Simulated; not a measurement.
**TiMo: how the settings move a single-point run**

Aim: see which settings change the result for TiMo, by how much, and at what cost.

Computed with an electronic-structure code (reference: DFT, PBE, PAW with the program's default frozen-core files, scalar-relativistic, unless a step's input says otherwise).

## (1) The structure to begin with

Symmetry: Cm, No. 8, monoclinic system. The conventional cell has a = 3.187 Å, b = 4.721 Å, c = 4.251 Å, α = 90.00°, β = 90.00°, γ = 90.00°. Around Ti (site symmetry m) lie 1 Mo at 1.86 Å. Around Mo (site symmetry m) lie 1 Ti at 1.86 Å.

Coordinates:

```xyz
2
Lattice="1.5936 -2.3604 0.0000 1.5936 2.3604 0.0000 0.0000 0.0000 4.2507" Properties=species:S:1:pos:R:3 pbc="T T T"
Ti    1.3545    0.0000    1.8066
Mo    0.2390    0.0000    0.3188
```

## (2) The reference run

input.yaml reads:

```yaml
crystal:
  lattice:
    - [1.593572, -2.3604228448, 0.0]
    - [1.593572, 2.3604228448, 0.0]
    - [0.0, 0.0, 4.2507215034]
  atoms:
    - { symbol: Ti, position: [0.425, 0.425, 0.425] }
    - { symbol: Mo, position: [0.075, 0.075, 0.075] }
kpoints:
  mp_grid: { grid: [11, 11, 7] }
scf:
  occupations: { method: fermi_dirac, width: 0.05 }
hamiltonian:
  xc: pbe
  pseudopotentials: { kind: paw }
output:
  forces: true
  stress: true
  eigenvalues: true
  efg: { contact_densities: true }
  populations: true
```

The run is started by

```sh
$ dft run input.yaml --threads 1 --pin off --max-ram 2048MiB --backend cpu --events-out ev --progress --plain --runs-dir out
```

## (3) Variant: lower_state_search standard

input.yaml, as its differences from that of step 2:

```diff
@@ -12,2 +12,3 @@
   occupations: { method: fermi_dirac, width: 0.05 }
+  lower_state_search: standard
 hamiltonian:
```

What does the calculation give? Wanted: for each run, ending; energy change; pressure; gap; force.

As calculated:

| run | ending | energy change | pressure (GPa) | gap (eV) | force (eV/Å) | cycles | time |
| --- | --- | --- | --- | --- | --- | --- | --- |
| reference | converged | 0 | 35.0 | 0.00 | 8.53 | 7 | 13 s |
| 1: lower_state_search standard | converged | 0.0 meV/atom | 35.0 | 0.00 | 8.53 | 7 | 13 s |

Residual by cycle in the longest SCF loop of each run; runs are numbered as in the table. The quantity is the density residual dr2, in eV.

| cycle | reference | run 1 |
| --- | --- | --- |
| 1 | 0.129 | 0.129 |
| 2 | 0.0504 | 0.0504 |
| 3 | 0.00294 | 0.00294 |
| 4 | 1.2e-4 | 1.2e-4 |
| 5 | 9.5e-6 | 9.5e-6 |
| 6 | 3.0e-7 | 3.0e-7 |
| 7 | 2.4e-8 | 2.4e-8 |

The changed input (search for lower states) leaves the energy the same to the digits printed. The structure is not at rest: the sound run finds 35 GPa, so these are no properties of the relaxed crystal. 

Timing: two timed runs behind this (inputs of 2 atoms) took 13 s of wall time each, on one thread of Arm Neoverse V2. The hosts were shared, so the times are rough. The program was a development build.
